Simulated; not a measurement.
## PdPt: the effect of functional

The system is PdPt.

```xyz
2
Lattice="1.3647 0.7879 4.4987 -1.3647 0.7879 4.4987 0.0000 -1.5758 4.4987" Properties=species:S:1:pos:R:3 pbc="T T T"
Pt    0.0000    0.0000    6.7481
Pd    0.0000    0.0000    0.0000
```

The cell comes from a database or a generator and needn't be the stable form of this composition.

The cell isn't the ideal one: volume scaled by 0.96.

Alike in all runs:

```yaml
Program: an electronic-structure code
Task: single point
Potentials_or_basis: all-electron LAPW, scalar-relativistic
Basis_error_allowed: 0.001 eV/atom
k_mesh: 11 × 11 × 11
Occupations: fermi-dirac, width 0.05 eV
Spin: no spin polarisation
```

Question: One run gave: pressure -1.8 GPa. Which functional did it use?
A. PBEsol
B. LDA
C. r2SCAN

Answer: B.

```tsv
functional	cutoff	pressure (GPa)
LDA	280 eV (chosen from the basis error)	-1.8
PBEsol	281 eV (chosen from the basis error)	4.1
r2SCAN	281 eV (chosen from the basis error)	9.4
```

Wall time of the runs with 2 atoms in the input: r2SCAN single point, 88 s; LDA single point, 98 s; PBEsol single point, 1.8 min. They ran on one thread of Intel Xeon at 2.7 GHz. Each time covers all that its run computed. The hosts were shared, and the program was a development build.
